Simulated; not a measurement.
# Run record: Cu₃SbSe₄

We look at Cu₃SbSe₄: a measured crystal structure (space group I-42m), with 8 atoms per cell. Sizeable forces remain on the atoms, so the positions aren't those of the computed minimum. Source: COD entry 8104120; the sample's temperature and pressure aren't taken into account, and it need not be the stable phase.

Method: DFT, PBE, PAW, plane waves, scalar-relativistic.

The input:

```yaml
crystal:
  lattice:
    - [-2.83045, 2.83045, 5.64]
    - [2.83045, -2.83045, 5.64]
    - [2.83045, 2.83045, -5.64]
  atoms:
    - { symbol: Cu, position: [0.5, 0.5, 0.0], spin: 1.0 }
    - { symbol: Sb, position: [0.0, 0.0, 0.0] }
    - { symbol: Se, position: [0.61081, 0.61081, 0.4842] }
    - { symbol: Se, position: [0.38919, 0.87339, 0.0] }
    - { symbol: Se, position: [0.12661, 0.12661, 0.5158] }
    - { symbol: Se, position: [0.87339, 0.38919, 0.0] }
    - { symbol: Cu, position: [0.75, 0.25, 0.5] }
    - { symbol: Cu, position: [0.25, 0.75, 0.5] }
magnetization:
  spin_polarized: true
hamiltonian:
  xc: pbe
  pseudopotentials: { kind: paw }
basis:
  ecutwfc: 420
kpoints:
  mp_grid: { grid: [4, 4, 6] }
scf:
  occupations: { method: fermi_dirac, width: 0.05 }
  lower_state_search: "off"
output:
  forces: true
  stress: true
```

Output (shortened):

```
Warning: crystal.symmetry: narrowed to the stabiliser of the k-point mesh — unitary ops 8 → 2; excluded 6 operations that carry a point of the 4×4×6 mesh (shift [0, 0, 0]) off the mesh (the run samples exactly the mesh kpoints.mp_grid names, as under crystal.symmetry.detect: false, and its converged state has the mesh's symmetry, not the crystal's; [...]
Pseudopotentials: kind: paw
Pseudopotential: Cu, paw, valence charge 19, recommended cutoff 420 eV (normal), Cu.paw
Pseudopotential: Sb, paw, valence charge 15, recommended cutoff 420 eV (normal), Sb.paw
Pseudopotential: Se, paw, valence charge 16, recommended cutoff 420 eV (normal), Se.paw
Functional definition: PBE
Crystal: 8 atoms, lattice volume = 180.738 Å³
Basis set: ecut = 420 eV, 3547 PW (Γ), exchange–correlation on 96×96×96 points (8 copies of the dense FFT grid, shifted against one another)
Bands: 83, of which v1, the nominal top of the filled ones, is band 68 counted from 1 (67 counted from 0)
Symmetry: 2 space group operations
k-points: 34 of 96 (time reversal used)
Non-local potential: Cu, projectors of the file, l = 0: 3, l = 1: 2, l = 2: 3, l = 3: 1
Non-local potential: Sb, projectors of the file, l = 0: 2, l = 1: 2, l = 2: 2, l = 3: 2
Non-local potential: Se, projectors of the file, l = 0: 2, l = 1: 2, l = 2: 3, l = 3: 1
Initial density: superposition of atomic densities (chi_scale 0.1, normalization cell)
Starting moments: Σ|m| = 1 μB on 1 of 8 sites
Initial wavefunctions: pseudopotential atomic-orbital guess
Functional: x = pbe(κ = 0.804, μ = 0.2195149727645171), c = pbe(β = 0.06672455060314922)
SCF iter   1: F=—  HF=-48240.030565 eV  |F-HF|=—  |Δ(HF+E_count)|=         —  Δρ=7.26e-2 (↑7.26e-2 ↓5.10e-2)  dr2=1.97e1  dr2_m=7.00e-1  M=0.432 μB ∫|m|=0.541 μB  β_m=0.30  ethr=3.10e-3  ⟨swp⟩=6.0  Hψ=20698  notcnv=0  defer=34
preconditioner: auto → Kerker (q_TF=auto, 2.602 Å⁻¹)  [metal: Δε(μ)=0.016 eV  Ē_g=8.826 eV  σ=0.050 eV  W_gap=0.08  n_scr=60 (ndim 8)  ℏωp=21.7 eV  f_vac=0.084  D(μ)=4.66/eV (n_scr^D=30)]
spin=Collinear: Kerker preconditioning applied to the charge; magnetization (m = ρ↑ − ρ↓) channel mixes plain (no charge-response kernel on spin).
SCF iter   2: F=—  HF=-48238.539669 eV  |F-HF|=—  |Δ(HF+E_count)|=    1.49e0  Δρ=4.12e-2 (↑2.24e-2 ↓4.12e-2)  dr2=2.50e0  dr2_m=1.17e0  M=0.034 μB ∫|m|=0.155 μB  β_m=0.30  ethr=3.10e-3  ⟨swp⟩=2.2  Hψ=11649  notcnv=0  defer=544
SCF iter   3: F=—  HF=-48237.903422 eV  |F-HF|=—  |Δ(HF+E_count)|=   6.36e-1  Δρ=2.47e-2 (↑2.47e-2 ↓1.82e-2)  dr2=1.32e0  dr2_m=5.52e-1  M=0.053 μB ∫|m|=0.162 μB  β_m=0.30  ethr=1.84e-3  ⟨swp⟩=2.1  Hψ=8853  notcnv=0  defer=569
SCF iter   4: F=—  HF=-48237.580326 eV  |F-HF|=—  |Δ(HF+E_count)|=   3.23e-1  Δρ=1.56e-2 (↑1.56e-2 ↓1.31e-2)  dr2=4.47e-2  dr2_m=3.29e-1  M=0.035 μB ∫|m|=0.120 μB  β_m=0.30  ethr=9.72e-4  ⟨swp⟩=3.0  Hψ=7693  notcnv=0  defer=569
SCF iter   5: F=—  HF=-48237.612391 eV  |F-HF|=—  |Δ(HF+E_count)|=   3.21e-2  Δρ=1.63e-2 (↑8.24e-3 ↓1.63e-2)  dr2=2.67e-1  dr2_m=1.99e-1  M=0.018 μB ∫|m|=0.084 μB  β_m=0.30  ethr=3.29e-5  ⟨swp⟩=2.2  Hψ=11655  notcnv=0  defer=544
SCF iter   6: F=—  HF=-48237.610824 eV  |F-HF|=—  |Δ(HF+E_count)|=   1.57e-3  Δρ=9.96e-3 (↑6.99e-3 ↓9.96e-3)  dr2=6.65e-2  dr2_m=1.08e-1  M=0.015 μB ∫|m|=0.069 μB  β_m=0.30  ethr=3.29e-5  ⟨swp⟩=2.0  Hψ=7412  notcnv=0  defer=544
SCF iter   7: F=—  HF=-48237.604231 eV  |F-HF|=—  |Δ(HF+E_count)|=   6.59e-3  Δρ=6.64e-3 (↑5.52e-3 ↓6.64e-3)  dr2=1.05e-2  dr2_m=6.01e-2  M=0.012 μB ∫|m|=0.056 μB  β_m=0.30  ethr=3.29e-5  ⟨swp⟩=2.0  Hψ=5795  notcnv=0  defer=544
Mixer restart at iter 7: flushing history
[... 1 iterations left out ...]
SCF iter   9: F=—  HF=-48237.635782 eV  |F-HF|=—  |Δ(HF+E_count)|=   2.78e-2  Δρ=4.95e-3 (↑3.27e-3 ↓4.95e-3)  dr2=7.72e-2  dr2_m=1.65e-3  M=0.002 μB ∫|m|=0.014 μB  β_m=0.49  ethr=2.32e-6  ⟨swp⟩=2.9  Hψ=11734  notcnv=0  defer=544
SCF iter  10: F=—  HF=-48237.617421 eV  |F-HF|=—  |Δ(HF+E_count)|=   1.84e-2  Δρ=6.91e-4 (↑6.91e-4 ↓5.48e-4)  dr2=1.98e-3  dr2_m=1.50e-5  M=0.000 μB ∫|m|=0.006 μB  β_m=0.59  ethr=2.32e-6  ⟨swp⟩=2.6  Hψ=11233  notcnv=0  defer=544
SCF iter  11: F=—  HF=-48237.617279 eV  |F-HF|=—  |Δ(HF+E_count)|=   1.41e-4  Δρ=2.33e-4 (↑2.33e-4 ↓1.98e-4)  dr2=2.68e-4  dr2_m=1.93e-6  M=-0.000 μB ∫|m|=0.002 μB  β_m=0.56  ethr=1.46e-6  ⟨swp⟩=2.0  Hψ=6334  notcnv=0  defer=544
SCF iter  12: F=—  HF=-48237.617312 eV  |F-HF|=—  |Δ(HF+E_count)|=   3.28e-5  Δρ=1.92e-4 (↑1.78e-4 ↓1.92e-4)  dr2=1.90e-4  dr2_m=6.24e-7  M=0.000 μB ∫|m|=0.001 μB  β_m=0.51  ethr=1.97e-7  ⟨swp⟩=2.0  Hψ=9458  notcnv=0  defer=544
SCF iter  13: F=—  HF=-48237.617338 eV  |F-HF|=—  |Δ(HF+E_count)|=   2.62e-5  Δρ=1.24e-4 (↑1.14e-4 ↓1.24e-4)  dr2=9.95e-5  dr2_m=2.12e-7  M=0.000 μB ∫|m|=0.001 μB  β_m=0.76  ethr=1.40e-7  ⟨swp⟩=2.0  Hψ=5956  notcnv=0  defer=544
SCF iter  14: F=—  HF=-48237.617368 eV  |F-HF|=—  |Δ(HF+E_count)|=   2.96e-5  Δρ=2.47e-5 (↑2.45e-5 ↓2.47e-5)  dr2=7.95e-6  dr2_m=7.16e-9  M=0.000 μB ∫|m|=0.000 μB  β_m=0.82  ethr=7.31e-8  ⟨swp⟩=2.0  Hψ=6877  notcnv=0  defer=544
SCF iter  15: F=—  HF=-48237.617375 eV  |F-HF|=—  |Δ(HF+E_count)|=   6.66e-6  Δρ=1.72e-5 (↑1.27e-5 ↓1.72e-5)  dr2=1.45e-6  dr2_m=2.32e-8  M=-0.000 μB ∫|m|=0.000 μB  β_m=0.81  ethr=5.84e-9  ⟨swp⟩=2.0  Hψ=8911  notcnv=0  defer=544
iter 16 did not close the SCF: its close was put off for a magnetic moment that had not settled (scf_convergence_deferred on its scf_iter line)
SCF iter  16: F=-48237.617375 eV  HF=-48237.617375 eV  |F-HF|=6.48e-9  |Δ(HF+E_count)|=   5.43e-7  Δρ=3.45e-6 (↑3.45e-6 ↓3.44e-6)  dr2=8.88e-8  dr2_m=7.54e-9  M=-0.000 μB ∫|m|=0.000 μB  β_m=0.84  ethr=7.35e-11  ⟨swp⟩=3.0  Hψ=21135  notcnv=0
iter 17 did not close the SCF: its close was put off for a magnetic moment that had not settled (scf_convergence_deferred on its scf_iter line)
SCF iter  17: F=-48237.617375 eV  HF=-48237.617375 eV  |F-HF|=2.53e-9  |Δ(HF+E_count)|=   3.46e-8  Δρ=1.38e-6 (↑1.38e-6 ↓1.28e-6)  dr2=2.44e-8  dr2_m=5.45e-10  M=-0.000 μB ∫|m|=0.000 μB  β_m=0.92  ethr=6.53e-11  ⟨swp⟩=3.0  Hψ=16558  notcnv=0
SCF iter  18: F=-48237.617375 eV  HF=-48237.617375 eV  |F-HF|=1.95e-9  |Δ(HF+E_count)|=   7.20e-9  Δρ=6.78e-7 (↑5.92e-7 ↓6.78e-7)  dr2=7.33e-9  dr2_m=1.41e-11  M=-0.000 μB ∫|m|=0.000 μB  ethr=1.80e-11  ⟨swp⟩=2.0  Hψ=14697  notcnv=0
WARN: the starting moments were not kept: the SCF closed with an absolute magnetisation of 4.3e-6 μB, where they sum to 1 μB in size (1 site). That is at most 0.1 of that sum. Measured as dr2_m measures the in/out step, that magnetisation stands 9.9e-13 eV from none, at or under the dr2_threshold of 1.0e-7 eV: it is no larger than a step whose dr2_m would equal this threshold. The system may hold no moment; this SCF shows only that its start led to no more than that. [...]
SCF 1 converged in 18 iterations: F = -48237.617375 eV  dr2 = 7.33e-9
  greatest PAW one-centre occupation: 1.000 electrons in one spin orbital (limit 2), on the Cu atom at site 0 (counted from 0), in its partial waves of l = 0
SCF converged after 18 iterations
Magnetization: -0.0000 μB (68.0000 up, 68.0000 down)
Absolute magnetization: 0.0000 μB (∫|ρ↑−ρ↓|, with the PAW one-centre terms)
Spin contamination: 0.0000 ħ² per cell (⟨S²⟩ above its minimum at these occupations)
Per-site moments (μB) at R_I (Å): [(2.5520e-7, 1.0061), (1.6371e-7, 1.0481), (-2.8084e-7, 0.9936), (-2.8788e-7, 0.9936), (-2.9240e-7, 0.9936), (-2.8788e-7, 0.9936), (-1.5284e-7, 0.9936), (-1.5284e-7, 0.9936)]
Free energy (F): -48237.617375 eV
Harris-Foulkes:  -48237.617375 eV  (|F-HF|=1.95e-9)
Internal energy: -48237.607086 eV  (E = F + TS)
E sigma→0 (E₀):  -48237.612231 eV
Entropy (-TS):   -0.010289 eV (-1.286 meV/atom)
Fermi energy:    9.283075 eV
--- Per-component energies (eV) ---
  E_band       = -3170.874857
  E_kinetic    = 1581.448243
  E_local      = -28046.179912  (includes V_loc(G=0)·N_el)
  E_nonlocal   = -825.601795
  E_hartree    = 12981.599596
  E_xc         = -820.610769
  E_vxc        = -831.297517  (∫ρ·V_xc dr)
  E_paw        = -17230.378769  (= ΣΔE_a)
  E_vpaw       = -1012.439608  (= ΣTr[D̂ρ^β])
  E_aug_tail   = -0.001466  (compensation charges beyond the density's cutoff)
  E_ewald      = -15877.882214
  E_smearing   = -0.010289  (= −TS)
  E_closure    = 0.000000  (closes the sum)
  Σ components = -48237.617375   (vs F -48237.617375, Δ=0.00e0)
--- Forces (eV/Å), atoms counted from 1 ---
  atom   1  Cu     0.00018631     0.00018631     0.00017364
  atom   2  Sb    -0.00229272    -0.00229272    -0.00039345
  atom   3  Se    -0.43748562    -0.43748562    -0.35615682
  atom   4  Se    -0.43923709     0.43427440     0.35946955
  atom   5  Se     0.44097473     0.44097473    -0.36554428
  atom   6  Se     0.43427440    -0.43923709     0.35946955
  atom   7  Cu     0.00003794     0.00354199     0.00149097
  atom   8  Cu     0.00354199     0.00003794     0.00149097
  max |Σ_I F_I| component: 1.36e-7 eV/Å
--- Stress (GPa, compression-positive) ---
        2.795298       0.005831      -0.022125
        0.005831       2.795298      -0.022125
       -0.022125      -0.022125       2.811337
  P = ⅓ Tr σ = 2.8006 GPa (28.006 kbar)
```

The mesh has less symmetry than the lattice, which lowers the symmetry of the run. The program warns that the starting moments weren't kept.

The run took 62 s on 2 threads of x86-64 server CPU, on a shared host, peak memory 1.1 GiB.
